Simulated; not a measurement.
SnS$_{2}$: computed properties

Level of theory: DFT PBE+D3(BJ), scalar-relativistic, plane waves, PAW.

Plane waves to 420 eV, a k mesh through Γ of 12×12×4 on the computed 6-atom cell and Gaussian smearing (0.02 eV); no spin polarisation.

The structure is relaxed at this level of theory with its symmetry kept. This form isn't the usual stable structure of the compound.

```
Sn S
1.0
     3.66851    0.00000    0.00000
    -1.83425    3.17702    0.00000
     0.00000    0.00000   11.65268
Sn S
2 4
Direct
  0.33333 0.66667 0.62508
  0.66667 0.33333 0.12508
  0.66667 0.33333 0.75188
  0.33333 0.66667 0.25188
  0.00000 0.00000 0.99804
  0.00000 0.00000 0.49804
```

**Question.** Kohn–Sham band gap?

**Answer.** 1.07 eV, indirect from (-0.104, 0.052, 0.000) to M.

**Question.** Löwdin character of the top 1 eV of the valence band?

**Answer.** S 3p 95 %.

**Question.** Löwdin character of the lowest 1 eV of the conduction band?

**Answer.** S 3p 55 %, Sn 5s 35 %, unprojected 6 %.

**Question.** Electron masses at the edge by Cartesian direction of the standard setting (m_e; degenerate bands sorted by energy; no spin-orbit coupling)?

**Answer.** x: 0.23; y: 0.71; z: 0.43.

**Question.** Hole masses at the edge by Cartesian direction of the standard setting (m_e; degenerate bands sorted by energy; no spin-orbit coupling)?

**Answer.** x: 6.7; y: 4.8; z: 0.31.

**Question.** Bader charges (e)?

**Answer.** Sn (2 in the cell) 1.55, S (2 in the cell) -0.78, S (2 in the cell) -0.78.

Time and hardware: 10 of the runs behind this (inputs of 6 atoms) took 30 s to 4 min of wall time each (median 2.1 min), on 1 to 4 threads of Arm Neoverse V2 or Intel Xeon at 2.7 GHz. Among them: PBE+D3(BJ) cell relaxation, 38 s on 4 threads; PBE+D3(BJ) fixed-volume relaxation (7 runs), 1.9 to 2.9 min each on one thread; PBE+D3(BJ) single point, 4 min on one thread. This isn't a like-for-like benchmark. The hosts were shared, so the times are rough. The program was a development build.
